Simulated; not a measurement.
# OsRu: the cost of one run

Computed with an electronic-structure code (DFT PBE, scalar-relativistic, plane waves, PAW, unless a step's input says otherwise).

3 further runs of the same task are left out: 1 that didn't finish, 2 set aside as unsound or not needed.

## (1) Starting point

The structure is hexagonal, space group P-6m2 (No. 187). Conventional cell: a = 2.735 Å, b = 2.735 Å, c = 4.328 Å, α = 90.00°, β = 90.00°, γ = 120.00°. Os (site symmetry -6m2) is surrounded by 6 Ru at 2.68 Å and 6 Os at 2.74 Å. Around Ru (site symmetry -6m2) lie 6 Os at 2.68 Å and 6 Ru at 2.74 Å.

As a file:

```xyz
2
Lattice="2.7352 0.0000 0.0000 -1.3676 2.3687 0.0000 0.0000 0.0000 4.3281" Properties=species:S:1:pos:R:3 pbc="T T T"
Os    0.0000    1.5792    2.1640
Ru    0.0000    0.0000    0.0000
```

It goes back to an entry of the Materials Project, which need not be the stable form.

It is the result of an earlier relaxation at this level (volume 14.02 Å³/atom; gap on the mesh: none (metal)).

## (2) Bulk reference on the slab's mesh

input.yaml reads:

```yaml
crystal:
  lattice:
    - [2.7351883386, 0.0, 0.0]
    - [-1.3675941693, 2.3687425853, 0.0]
    - [0.0, 0.0, 4.3280672643]
  atoms:
    - { symbol: Os, position: [0.3333333333, 0.6666666667, 0.5] }
    - { symbol: Ru, position: [0.0, 0.0, 0.0] }
basis:
  ecutwfc: 420
kpoints:
  mp_grid: { grid: [15, 15, 8] }
hamiltonian:
  xc: pbe
scf:
  occupations: { method: gaussian, width: 0.1 }
output:
  forces: true
  stress: true
  eigenvalues: true
  write_density: true
  write_potential: true
  elf: true
  volumetric_format: npy
```

Started as:

```
dft run input.yaml --threads 2 --pin off --max-ram 5632MiB --backend cpu --events-out ev --progress --plain --runs-dir out
```

What time and memory should one allow on 2 threads of Arm Neoverse V1, shared host?

About 4 s, with a peak of 0.38 GiB.
